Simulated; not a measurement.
Input and command of a plane-wave DFT calculation:

```yaml
crystal:
  lattice:
    - [0.0, 5.42675644, 5.42675644]
    - [5.42675644, 0.0, 5.42675644]
    - [5.42675644, 5.42675644, 0.0]
  atoms:
    - { symbol: Al, position: [0.125, 0.625, 0.625] }
    - { symbol: Al, position: [0.625, 0.125, 0.625] }
    - { symbol: Al, position: [0.625, 0.625, 0.125] }
    - { symbol: Al, position: [0.625, 0.625, 0.625] }
    - { symbol: Hg, position: [0.25, 0.25, 0.25] }
    - { symbol: Hg, position: [0.0, 0.0, 0.0] }
    - { symbol: Se, position: [0.83248033, 0.38917322, 0.38917322] }
    - { symbol: Se, position: [0.38917322, 0.83248033, 0.38917322] }
    - { symbol: Se, position: [0.38917322, 0.38917322, 0.83248033] }
    - { symbol: Se, position: [0.38917322, 0.38917322, 0.38917322] }
    - { symbol: Se, position: [0.41751967, 0.86082678, 0.86082678] }
    - { symbol: Se, position: [0.86082678, 0.41751967, 0.86082678] }
    - { symbol: Se, position: [0.86082678, 0.86082678, 0.41751967] }
    - { symbol: Se, position: [0.86082678, 0.86082678, 0.86082678] }
basis:
  ecutwfc: 420
kpoints:
  mp_grid: { grid: [4, 4, 4] }
hamiltonian:
  xc: pbesol
scf:
  occupations: { method: gaussian, width: 0.1 }
  lower_state_search: "off"
output:
  forces: true
  stress: true
  eigenvalues: true
```

```bash
dft run input.yaml --threads 1 --pin off --max-ram 2560MiB --backend cpu --events-out ev --progress --plain --runs-dir out
```

Processor: Arm Neoverse V1, 1 thread, on a host shared with other jobs.

Problem. Estimate time, memory and problem size.

Solution. About 18 s on 1 thread of Arm Neoverse V1, with other jobs on the host, peak memory 0.68 GiB. It solves 108 bands at 8 k points (the mesh reduced by symmetry) with about 6231 plane waves, in 7 SCF iterations.
